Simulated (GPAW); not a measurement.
## BaZn in GPAW: convergence with k mesh

Crystal: BaZn.

```
Ba Zn
1.0
     4.07851    0.00000    0.00000
     0.00000    4.07851    0.00000
     0.00000    0.00000    4.07851
Ba Zn
1 1
Direct
  0.00000 0.00000 0.00000
  0.50000 0.50000 0.50000
```

The cell comes from a database or a generator and needn't be the stable form of this composition.

| Item | Value |
| --- | --- |
| Program | GPAW 26.7.0 |
| Task | convergence study |
| Functional | PBE |
| Potentials or basis | JTH PAW 2.0, PBE |
| Cutoff | 600 eV |
| Basis | pw |
| k mesh | 2 × 2 × 2 |
| Occupations | fermi-dirac, width 0.05 eV |
| Spin | no spin polarisation |

These are the settings of the first run; the series varies k mesh, with any setting tied to it.

Hardware: 1 thread of Arm Neoverse V1 (shared host).

| k mesh | energy less the tightest run, at zero smearing (meV/atom) | pressure (GPa) | SCF cycles | CPU time (s) | peak memory (GiB) |
| --- | --- | --- | --- | --- | --- |
| 2 × 2 × 2 | -254.99 | -1.86 | 11 | 6.6 | 0.14 |
| 3 × 3 × 3 | 35.83 | -0.14 | 12 | 6.8 | 0.14 |
| 4 × 4 × 4 | 16.46 | 0.10 | 12 | 12 | 0.15 |
| 5 × 5 × 5 | 15.21 | 0.77 | 12 | 12 | 0.15 |
| 6 × 6 × 6 | -2.76 | 0.75 | 12 | 20 | 0.16 |
| 7 × 7 × 7 | 9.43 | 0.61 | 12 | 21 | 0.16 |
| 9 × 9 × 9 | 0.00 | 0.46 | 12 | 33 | 0.18 |

Not settled before the last step: the energy (to 1 meV/atom), the pressure (to 0.1 GPa). Meshes of other sizes hit other points, so gaps and Fermi surfaces needn't settle smoothly. The tightest run that finished is the yardstick and may itself not be fully converged.

Caveat, for the tightest run too: this set's barium file shifts pressures by 1.5 GPa and gaps by 0.1 eV against other sets; the program truncates these outside data sets. Spin-orbit coupling is left out, which matters for the levels of Ba.
